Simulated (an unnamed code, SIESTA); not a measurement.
**One calculation of Cd2SeS, 3 ways**

```xyz
4
Lattice="4.2977 0.0000 0.0000 -2.1488 3.7219 0.0000 0.0000 0.0000 7.0079" Properties=species:S:1:pos:R:3 pbc="T T T"
Cd    0.0000    2.4813    0.0676
Cd    0.0000    0.0000    3.4354
Se    0.0000    2.4813    4.3851
S     0.0000    0.0000    0.8576
```

The cell comes from a database or a generator and needn't be the stable form of this composition.

Alike in all runs: task band structure; functional PBEsol; k mesh 7 × 7 × 4; occupations fermi-dirac, width 0.05 eV; no spin polarisation; no spin-orbit coupling. Pressure is positive in compression and, in plane waves, holds the error of the finite cutoff, which the unnamed code's Pulay term estimates and takes out. Gaps are the smaller of the mesh's and the band path's.

```json
{"program and potentials": "SIESTA, files PseudoDojo sr-pbesol-0.4.1-standard, DZP (energy shift 0.003 Ry; two zetas on semicore shells)", "plane-wave cutoff (eV)": "-", "notes": "atomic basis; 15.5 valence electrons an atom on average", "band gap (eV)": "0.77", "pressure (GPa)": "-2.85"}
{"program and potentials": "unnamed code, PAW datasets made for the crystal", "plane-wave cutoff (eV)": "240", "notes": "9 valence electrons an atom on average", "band gap (eV)": "0.56", "pressure (GPa)": "-2.93"}
{"program and potentials": "unnamed code, all-electron LAPW, scalar-relativistic", "plane-wave cutoff (eV)": "-", "notes": "-", "band gap (eV)": "0.56", "pressure (GPa)": "-2.93"}
```

Force on atom 2 (Cd), eV/Å:

```csv
program and potentials,x,y,z
"SIESTA, files PseudoDojo sr-pbesol-0.4.1-standard, DZP (energy shift 0.003 Ry; two zetas on semicore shells)",0.000,0.000,-0.065
"unnamed code, PAW datasets made for the crystal",0.000,0.000,-0.031
"unnamed code, all-electron LAPW, scalar-relativistic",0.000,0.000,-0.031
```

The band gap spans 0.56 (unnamed code, all-electron LAPW, scalar-relativistic) to 0.77 eV (SIESTA, files PseudoDojo sr-pbesol-0.4.1-standard, DZP (energy shift 0.003 Ry; two zetas on semicore shells)), with all-electron results at 0.56. The pressure spans -2.93 (unnamed code, PAW datasets made for the crystal) to -2.85 GPa (SIESTA, files PseudoDojo sr-pbesol-0.4.1-standard, DZP (energy shift 0.003 Ry; two zetas on semicore shells)), with all-electron results at -2.93. Spin-orbit coupling, left out here, moves the band edges of heavy atoms. Rows in atomic bases carry the error of their basis and grid, which can be large.

Differences between rows come from potentials, basis sets and numerical settings, since the functional is the same but for its coding. Runs on potential files found faulty are left out.

Wall time of the runs with 4 atoms in the input: PBEsol band structure in the unnamed code (2 runs), 22 to 30 s each on 2 threads. They ran on various Arm Neoverse and Intel Xeon processors. The times give a sense of scale. The hosts were shared, so the times are rough. The unnamed code was a development build.
